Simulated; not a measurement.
**Compressing BaAgBi: a fit and a missing row**

BaAgBi, P6_3/mmc, a = 5.810 Å, c = 7.030 Å. The structure is a COD entry; whether it is the stable form wasn't checked. The program: PBE, PAW, 420 eV, Γ-centred 9×9×6 mesh on 6 atoms, Gaussian smearing 0.10 eV; no spin polarisation. Shape and atoms are relaxed at each volume; pressure is positive in compression.

| V (Å³/atom) | P (GPa) |
| --- | --- |
| 30.139 | ? |
| 31.167 | 3.48 |
| 32.194 | 2.12 |
| 33.222 | 0.98 |
| 34.249 | 0.01 |
| 35.276 | -0.81 |
| 36.304 | -1.50 |
| 37.674 | -2.26 |

**Question.** Take V0 = 34.249 Å³/atom, count pressures from its P0 = 0.01 GPa, fit the third-order Birch–Murnaghan form to the other rows, and predict the missing pressure.

**Answer.** With the Eulerian strain f = ½[(V0/V)^(2/3) − 1] and y = (P − P0)/[3f(1 + 2f)^(5/2)], the form is the line y = B0 + 1.5 B0 (B0′ − 4) f. Rows (f, y): 0.03244, 30.5; 0.02106, 30.1; 0.01025, 30.0; -0.00975, 29.4; -0.01905, 29.1; -0.03078, 28.8. Means f = 0.0006950, y = 29.650; Σ(Δf)² = 0.003003, ΣΔfΔy = 0.07972; the slope is their ratio. y = 29.63 + 26.54 f GPa, so B0 = 29.6 GPa and B0′ = 4 + 2 × (26.54)/(3 × 29.63) = 4.60. At V = 30.139, f = 0.04448, y = 30.81 and P = 5.10 GPa. The run gave 5.09 GPa, so the fit is 0.01 GPa too high, a small miss on the scale of the series.

Spin–orbit coupling is left out, which can shift energies with elements as heavy as these.

Cost: 8 runs of about 7.8 core-minutes in all, on Arm Neoverse V2 (shared hosts).